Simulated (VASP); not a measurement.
A run of VASP 6.6.1 is set up as follows.

Contents of INCAR:

```
  ALGO = Normal
  EDIFF = 1E-6
  EDIFFG = -0.02
  ENCUT = 600
  GGA = 91
  IBRION = 2
  ISIF = 3
  ISMEAR = -1
  LASPH = T
  LCHARG = F
  LREAL = F
  LWAVE = F
  NELM = 80
  NSW = 60
  PREC = Accurate
  SIGMA = 0.05
```

KPOINTS

```
k-points
0
Gamma
  10 10 10
```

File POSCAR:

```
BaO2
1.0
   -1.9008000000      1.9008000000      3.3893000000
    1.9008000000     -1.9008000000      3.3893000000
    1.9008000000      1.9008000000     -3.3893000000
Ba O
1 2
Direct
    0.0000000000      0.0000000000      0.0000000000
    0.6093000000      0.6093000000      0.0000000000
    0.3907000000      0.3907000000      0.0000000000
```

Potentials or basis: VASP PAW PBE potentials, release 64 (Ba_sv, O).

The run is started by

```bash
$ cat potpaw_PBE.64/Ba_sv/POTCAR potpaw_PBE.64/O/POTCAR > POTCAR
$ mpirun -np 1 vasp_std > vasp.out
```

Q: Predict the band gap on the k mesh.

A: 2.26 eV, direct.

Q: Predict the relaxed volume.

A: 17.29 Å³/atom.

Step by step:
```
step  energy change (eV)  largest force (eV/Å)  pressure (GPa)  volume (Å³)
   1              0.0000                0.3259            4.81        48.98
   2             -0.0088                1.0539           -2.12        52.54
   3             -0.0305                0.4802            0.80        50.85
   4             -0.0382                0.1607           -0.30        52.19
   5             -0.0395                0.0245           -0.02        51.81
   6             -0.0400                0.0193           -0.04        51.83
   7             -0.0403                0.0108           -0.05        51.87
```

Caveat: the PAW data sets were made with another functional, which shifts forces and pressure a little; spin-orbit coupling is left out, which moves the levels of the heavy elements. PW91 gaps usually lie below the measured ones, often by a third to a half.

Run time: the PW91 cell relaxation behind this (3 atoms in its input) took 10 min (wall time) on one MPI rank of AMD EPYC 7R13 (Zen 3). The host was shared, so the time is rough.
